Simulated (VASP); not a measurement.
# HgS (F-43m) in VASP: further runs, part 2 of 2

VASP 6.6.1. The steps go on from the part before.

**5. Single point, PBE**

Contents of INCAR:

```
SYSTEM = HgS
ALGO = Fast
EDIFF = 1E-6
ENCUT = 520
GGA = PE
ISIF = 2
ISMEAR = 0
LASPH = .TRUE.
LCHARG = .FALSE.
LREAL = .FALSE.
LWAVE = .FALSE.
NELM = 80
PREC = Accurate
SIGMA = 0.03
```

Contents of KPOINTS:

```
k-points
0
G
  8 8 8
  0 0 0
```

Contents of POSCAR:

```
HgS
1.0
    0.0000000000      2.9258500000      2.9258500000
    2.9258500000      0.0000000000      2.9258500000
    2.9258500000      2.9258500000      0.0000000000
Hg S
1 1
Direct
    0.0000000000      0.0000000000      0.0000000000
    0.7500000000      0.7500000000      0.7500000000
```

Started as:

```sh
$ cat potpaw_PBE.64/Hg/POTCAR potpaw_PBE.64/S/POTCAR > POTCAR
$ mpirun -np 1 vasp_std > vasp.out
```

It took 27 s on 1 thread of AMD EPYC 7R43 (Zen 3), shared host; peak memory 0.15 GiB.

It converged, with:

```
Free energy            : -4.5013 eV
Pressure               : 4.6 GPa
Band gap on the k mesh : none (metal or under the smearing width)
```

Levels at points of the mesh, in eV from the Fermi level:
| k point | band 6 | band 7 | band 8 | band 9 | band 10 | band 11 | band 12 | band 13 |
| --- | --- | --- | --- | --- | --- | --- | --- | --- |
| (0.00, 0.00, 0.00) | -6.20 | -0.45 | -0.01 | -0.01 | -0.01 | 6.02 | 6.02 | 6.02 |
| (0.50, 0.00, 0.00) | -5.80 | -5.54 | -0.99 | -0.99 | 1.60 | 6.76 | 6.76 | 6.94 |
| (0.50, 0.50, 0.00) | -5.77 | -4.88 | -2.35 | -2.35 | 3.22 | 3.42 | 8.55 | 10.25 |

**6. Single point, PBE**

Contents of INCAR:

```
SYSTEM = HgS
ALGO = Normal
EDIFF = 1E-7
ENCUT = 520
GGA = PE
ISIF = 2
ISMEAR = 0
LASPH = .TRUE.
LCHARG = .FALSE.
LREAL = .FALSE.
LWAVE = .FALSE.
NBANDS = 16
NELM = 100
PREC = Accurate
SIGMA = 0.017
```

KPOINTS is that of step 5.

POSCAR is that of step 5.

Potentials or basis: VASP PAW PBE potentials, release 64 (Hg, S).

Started as:

```sh
$ cat potpaw_PBE.64/Hg/POTCAR potpaw_PBE.64/S/POTCAR > POTCAR
$ mpirun -np 1 vasp_std > vasp.out
```

OUTCAR:

```text
SYSTEM = HgS
   EDIFF = 1E-7
   ENCUT = 520
   GGA = PE
   ISIF = 2
   ISMEAR = 0
   LASPH = .TRUE.
   LREAL = .FALSE.
   NELM = 100
   PREC = Accurate

 ion  position               nearest neighbor table
   1  0.000  0.000  0.000-   2 2.53   2 2.53   2 2.53   2 2.53
   2  0.750  0.750  0.750-   1 2.53   1 2.53   1 2.53   1 2.53

  LATTYP: Found a face centered cubic cell.
 ALAT       =     5.8517000000

  Lattice vectors:

 A1 = (   0.0000000000,   2.9258500000,   2.9258500000)
 A2 = (   2.9258500000,   0.0000000000,   2.9258500000)
 A3 = (   2.9258500000,   2.9258500000,   0.0000000000)

Analysis of symmetry for initial positions (statically):
=====================================================================
 Subroutine PRICEL returns:
 Original cell was already a primitive cell.

 Routine SETGRP: Setting up the symmetry group for a
 face centered cubic supercell.

 Subroutine GETGRP returns: Found 24 space group operations
 (whereof 24 operations were pure point group operations)
 out of a pool of 48 trial point group operations.

The static configuration has the point symmetry T_d .

Analysis of symmetry for dynamics (positions and initial velocities):
=====================================================================
 Subroutine PRICEL returns:
 Original cell was already a primitive cell.

 Routine SETGRP: Setting up the symmetry group for a
 face centered cubic supercell.

 Subroutine GETGRP returns: Found 24 space group operations
 (whereof 24 operations were pure point group operations)
 out of a pool of 48 trial point group operations.

The dynamic configuration has the point symmetry T_d .

 Subroutine INISYM returns: Found 24 space group operations
 (whereof 24 operations are pure point group operations),
 and found     1 'primitive' translations

----------------------------------------------------------------------------------------

                                     Primitive cell

  volume of cell :      50.0941

  direct lattice vectors                    reciprocal lattice vectors
     0.000000000  2.925850000  2.925850000    -0.170890510  0.170890510  0.170890510
     2.925850000  0.000000000  2.925850000     0.170890510 -0.170890510  0.170890510
     2.925850000  2.925850000  0.000000000     0.170890510  0.170890510 -0.170890510

  length of vectors
     4.137776751  4.137776751  4.137776751     0.295991047  0.295991047  0.295991047

  position of ions in fractional coordinates (direct lattice)
     0.000000000  0.000000000  0.000000000
     0.750000000  0.750000000  0.750000000

  ion indices of the primitive-cell ions
   primitive index   ion index
                 1           1
                 2           2

----------------------------------------------------------------------------------------

 KPOINTS: k-points

Automatic generation of k-mesh.
 Grid dimensions read from file:
 generate k-points for:    8    8    8

 Generating k-lattice:

  Cartesian coordinates                     Fractional coordinates (reciprocal lattice)
    -0.021361314  0.021361314  0.021361314     0.125000000  0.000000000  0.000000000
     0.021361314 -0.021361314  0.021361314     0.000000000  0.125000000  0.000000000
     0.021361314  0.021361314 -0.021361314     0.000000000  0.000000000  0.125000000

  Length of vectors
     0.036998881  0.036998881  0.036998881

  Shift w.r.t. Gamma in fractional coordinates (k-lattice)
     0.000000000  0.000000000  0.000000000

 Subroutine IBZKPT returns following result:
 ===========================================

 Found     29 irreducible k-points:

 Following reciprocal coordinates:
            Coordinates               Weight
  0.000000  0.000000  0.000000      1.000000
  0.125000  0.000000  0.000000      8.000000
  0.250000  0.000000  0.000000      8.000000
  0.375000  0.000000  0.000000      8.000000
  0.500000  0.000000  0.000000      4.000000
  0.125000  0.125000  0.000000      6.000000
[... 16 lines left out ...]
  0.500000  0.250000  0.125000     48.000000
 -0.375000  0.250000  0.125000     24.000000
 [... further k-points ...]
   k-points           NKPTS =     29   k-points in BZ     NKDIM =     29   number of bands    NBANDS=     16
   number of dos      NEDOS =    301   number of ions     NIONS =      2
   total plane-waves  NPLWV =  32768
   dimension x,y,z NGX =    32 NGY =   32 NGZ =   32
   dimension x,y,z NGXF=    64 NGYF=   64 NGZF=   64
   ions per type =               1   1
   NGX,Y,Z   is equivalent  to a cutoff of  12.86, 12.86, 12.86 a.u.
   NGXF,Y,Z  is equivalent  to a cutoff of  25.71, 25.71, 25.71 a.u.
 SYSTEM =  HgS
   PREC   = accura    normal or accurate (medium, high low for compatibility)
   ISTART =      0    job   : 0-new  1-cont  2-samecut
   ICHARG =      2    charge: 1-file 2-atom 10-const
   ISPIN  =      1    spin polarized calculation?
   LNONCOLLINEAR =      F non collinear calculations
   LSORBIT =      F    spin-orbit coupling
   LASPH  =      T    aspherical Exc in radial PAW
   ENCUT  =  520.0 eV  38.22 Ry    6.18 a.u.   7.69  7.69  7.69*2*pi/ulx,y,z
   NELM   =    100;   NELMIN=  2; NELMDL= -5     # of ELM steps
   EDIFF  = 0.1E-06   stopping-criterion for ELM
   LREAL  =      F    real-space projection
   EDIFFG = 0.1E-05   stopping-criterion for IOM
   NSW    =      0    number of steps for IOM
   IBRION =     -1    ionic relax: 0-MD 1-quasi-New 2-CG
   NFREE  =      0    steps in history (QN), initial steepest desc. (CG)
   ISIF   =      2    stress and relaxation
   ISYM   =      2    0-nonsym 1-usesym 2-fastsym
   POTIM  = 0.5000    time-step for ionic-motion
   TEBEG  =    0.0;   TEEND  =   0.0 temperature during run
   PSTRESS=    0.0 pullay stress
   NELECT =      18.0000    total number of electrons
   NUPDOWN=      -1.0000    fix difference up-down
   EMIN   =  10.00;   EMAX   =-10.00  energy-range for DOS
   EFERMI =   0.00;   METHOD = LEGACY
   ISMEAR =     0;   SIGMA  =   0.02  broadening in eV -4-tet -1-fermi 0-gaus
   EFERMI_NEDOS =   21; number of points for ismear=-14 and -15
   IALGO  =     38    algorithm
   IMIX   =      4    mixing-type and parameters
     AMIX     =   0.40;   BMIX     =  1.00
     AMIX_MAG =   1.60;   BMIX_MAG =  1.00
  volume/ion in A,a.u.               =      25.05       169.03
  Fermi-wavevector in a.u.,A,eV,Ry     =   1.163868  2.199391 18.430288  1.354588
  Thomas-Fermi vector in A             =   2.300412
   LORBIT       =      0    0 simple, 1 ext, 2 COOP (PROOUT), +10 PAW based schemes
   GGA     = PE    functional components
   LHFCALC =     F    Hartree Fock is set to
   AEXX    =    0.0000 exact exchange contribution
   IVDW    =     0    specifies the selected vdW correction
   LEPSILON=     F    determine dielectric tensor
   LRPA    =     F    only Hartree local field effects (RPA)
 non-spin polarized calculation
 Gauss-broadening in eV      SIGMA  =   0.02
  energy-cutoff  :      520.00
  volume of cell :       50.09
 maximum number of plane-waves:      1365
   NGX = 15   NGY = 15   NGZ = 15

 number of electron      17.9999999 magnetization

 Free energy of the ion-electron system (eV)
  ---------------------------------------------------
  ext. energy  EPLUGINS =         0.00000000
  ---------------------------------------------------
  free energy    TOTEN  =        -4.50128340 eV

  energy without entropy =       -4.50123218  energy(sigma->0) =       -4.50125779

 E-fermi :   2.1446     XC(G=0):  -9.2966

 val. band max:        2.1394556156   @ k =   0.0000   0.0000   0.0000
 cond. band min:       2.9425094511   @ k =   0.1250   0.0000   0.0000
 fundamental gap:      0.8030538355
 Fermi energy:         2.1446332266

 k-point     1 :       0.0000    0.0000    0.0000
  band No.  band energies     occupation
      1     -11.1494      2.00000
      2      -4.9673      2.00000
      3      -4.9673      2.00000
      4      -4.9673      2.00000
      5      -4.0538      2.00000
      6      -4.0538      2.00000
[... 8 lines left out ...]
     15      13.7204      0.00000
     16      13.7204      0.00000
[... 419 lines left out ...]
 k-point    24 :      -0.3750    0.2500    0.1250
  band No.  band energies     occupation
      1     -10.5182      2.00000
      2      -4.7067      2.00000
      3      -4.6284      2.00000
      4      -4.1303      2.00000
      5      -4.0246      2.00000
      6      -3.5995      2.00000
[... 8 lines left out ...]
     15      14.0795      0.00000
     16      14.8413      0.00000

 [... further k-points ...]

------------------------ aborting loop because EDIFF is reached ----------------------------------------

  FORCE on cell =-STRESS in cart. coord.  units (eV):
  Direction    XX          YY          ZZ          XY          YZ          ZX
  --------------------------------------------------------------------------------------
  -------------------------------------------------------------------------------------
  Total        1.4313821      1.4313821      1.4313821      0.0000000      0.0000000     -0.0000000
  in kB       45.7804432     45.7804432     45.7804432      0.0000000      0.0000000     -0.0000000
  external PRESSURE =      45.7804432 kB  Pullay stress =       0.0000000 kB

 VOLUME and BASIS-vectors are now :
 -----------------------------------------------------------------------------
  energy-cutoff  :      520.00
  volume of cell :       50.09
      direct lattice vectors                 reciprocal lattice vectors
     0.000000000  2.925850000  2.925850000    -0.170890510  0.170890510  0.170890510
     2.925850000  0.000000000  2.925850000     0.170890510 -0.170890510  0.170890510
     2.925850000  2.925850000  0.000000000     0.170890510  0.170890510 -0.170890510

 POSITION                                       TOTAL-FORCE (eV/Angst)
 -----------------------------------------------------------------------------------
      0.00000      0.00000      0.00000         0.000000      0.000000      0.000000
      4.38877      4.38877      4.38877        -0.000000     -0.000000     -0.000000
 -----------------------------------------------------------------------------------
    total drift:                                0.000000      0.000000      0.000000

  FREE ENERGIE OF THE ION-ELECTRON SYSTEM (eV)
  ---------------------------------------------------
  free  energy   TOTEN  =        -4.5012833971 eV

  energy  without entropy=       -4.5012321772  energy(sigma->0) =       -4.50125779
```

OSZICAR:

```text
N       E                     dE             d eps       ncg     rms          rms(c)
DAV:   1     0.112433654083E+03    0.11243E+03   -0.85968E+03   928   0.101E+03
DAV:   2    -0.921407980588E+00   -0.11336E+03   -0.10598E+03  1152   0.247E+02
DAV:   3    -0.492650580980E+01   -0.40051E+01   -0.39965E+01  1128   0.479E+01
DAV:   4    -0.495248668426E+01   -0.25981E-01   -0.25978E-01  1224   0.390E+00
DAV:   5    -0.495283945980E+01   -0.35278E-03   -0.35277E-03  1104   0.439E-01    0.107E+01
DAV:   6    -0.451263582947E+01    0.44020E+00   -0.72690E-01  1376   0.123E+01    0.818E+00
DAV:   7    -0.450341113655E+01    0.92247E-02   -0.16935E-01  1184   0.293E+00    0.360E+00
DAV:   8    -0.450150205653E+01    0.19091E-02   -0.18416E-02  1104   0.172E+00    0.265E-01
DAV:   9    -0.450123255402E+01    0.26950E-03   -0.20305E-03  1112   0.702E-01    0.671E-02
DAV:  10    -0.450125697704E+01   -0.24423E-04   -0.19096E-04  1152   0.153E-01    0.601E-02
DAV:  11    -0.450127556045E+01   -0.18583E-04   -0.30003E-05  1176   0.497E-02    0.276E-02
DAV:  12    -0.450128313699E+01   -0.75765E-05   -0.99078E-06  1016   0.215E-02    0.117E-02
DAV:  13    -0.450128340058E+01   -0.26359E-06   -0.47833E-07  1280   0.542E-03    0.361E-03
DAV:  14    -0.450128339710E+01    0.34779E-08   -0.22010E-07  1032   0.400E-03
   1 F= -.45012834E+01 E0= -.45012578E+01  d E =-.512199E-04
```

It took 12 s on 1 thread of AMD EPYC 9R45 (Zen 5), shared host; peak memory 0.15 GiB.

Results:

```yaml
Free_energy: -4.5013 eV
Pressure: 4.6 GPa
Band_gap_on_the_k_mesh: none (metal or under the smearing width)
```

Spin-orbit coupling is left out, which matters for the levels of Hg.

**7. For comparison**

An earlier run on the cell as given: functional PBEsol; potentials or basis VASP PAW PBE potentials, release 64 (Hg, S); cutoff 520 eV; k mesh 8 × 8 × 8; occupations fermi-dirac, width 0.05 eV; no spin polarisation.

- Pressure: 1.2 GPa
- Band gap on the k mesh: none (metal or under the smearing width)

**8. The runs side by side**

```tsv
task	level	cell	cutoff (eV)	smearing	ladder	gap on the mesh (eV)	pressure (GPa)	relaxed volume (Å³/atom)
single point	PBE	as given	520	gaussian 0.011 eV	-	none	4.6	-
relaxation of cell and atoms	PW91	relaxed	600	fermi-dirac 0.05 eV	-	none	0.0	27.05
relaxation of cell and atoms	AM05	relaxed	600	fermi-dirac 0.05 eV	-	none	0.0	25.77
single point	PBE	as given	520	gaussian 0.03 eV	-	none	4.6	-
single point	PBE	as given	520	gaussian 0.017 eV	-	none	4.6	-
single point	PBEsol	as given	520	fermi-dirac 0.05 eV	free	none	1.2	-
```

Alike in all rows: potentials or basis VASP PAW PBE potentials, release 64 (Hg, S); no spin polarisation; k mesh 8 × 8 × 8.

Every run on the cell as given and a fine mesh finds a metal. The pressure there spans 1.2 GPa (PBEsol) to 4.6 GPa (PBE); a positive pressure means that this level wants a larger cell, a negative one a smaller.

Caveats: the PAW data sets were made with another functional, which shifts forces and pressure a little (some runs).

Absolute energies hang on the potentials; compare differences alone.
